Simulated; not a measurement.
Zr2SN2 (P-3m1)

Theory: DFT r2SCAN, scalar-relativistic, plane waves, PAW.

Settings: cutoff 500 eV, Γ-centred mesh 9×9×4 on the computed 5-atom cell, Gaussian smearing of 0.02 eV; no spin polarisation.

The structure is relaxed at this level of theory with its symmetry kept. Whether it is the stable form of this composition wasn't checked.

```
Zr S N
1.0
     3.61751    0.00000    0.00000
    -1.80876    3.13286    0.00000
     0.00000    0.00000    6.43899
Zr S N
2 1 2
Direct
  0.66667 0.33333 0.29603
  0.33333 0.66667 0.70397
  0.00000 0.00000 0.00000
  0.66667 0.33333 0.63417
  0.33333 0.66667 0.36583
```

```
Space group                                                                                                                                 : P-3m1 (No. 164)
Volume per atom                                                                                                                             : 14.59 Å³
Formation energy from the elements' standard states (uncorrected)                                                                           : -1.977 eV/atom
Generalised Kohn–Sham band gap                                                                                                              : 0.89 eV, indirect from Γ to K
Löwdin character of the top 1 eV of the valence band                                                                                        : N 2p 53 %, S 3p 35 %, Zr 4d 9 %
Löwdin character of the lowest 1 eV of the conduction band                                                                                  : Zr 4d 85 %, N 2p 9 %
Electron masses at the edge by Cartesian direction of the standard setting (m_e; degenerate bands sorted by energy; no spin-orbit coupling) : x: 0.35; y: 0.35; z: 0.81
Hole masses at the edge by Cartesian direction of the standard setting (m_e; degenerate bands sorted by energy; no spin-orbit coupling)     : x: 0.50; y: 0.50; z: 0.38
Bulk modulus                                                                                                                                : 167 GPa
Its pressure derivative                                                                                                                     : 4.3
Bader charges (e)                                                                                                                           : Zr (2 in the cell) 2.34, S (1 in the cell) -1.31, N (2 in the cell) -1.68
```

Time and hardware: 11 of the runs behind this (inputs of 2 to 32 atoms) needed 4.6 to 43 s of wall time each (median 23 s), on 1 to 10 threads of Intel Xeon Platinum 8259CL (Skylake/Cascade Lake), where recorded. For example: r2SCAN cell relaxation, 22 s on one thread; r2SCAN fixed-volume relaxation (4 runs), 23 to 33 s each on one thread; r2SCAN single point, 43 s on one thread. Launch command of the longest: `dft run input.yaml --threads 1 --pin off --max-ram 2560MiB --backend cpu --events-out ev --progress --plain --runs-dir out`. This isn't a like-for-like benchmark. Some hosts were shared, so the times are rough. The program was a development build.
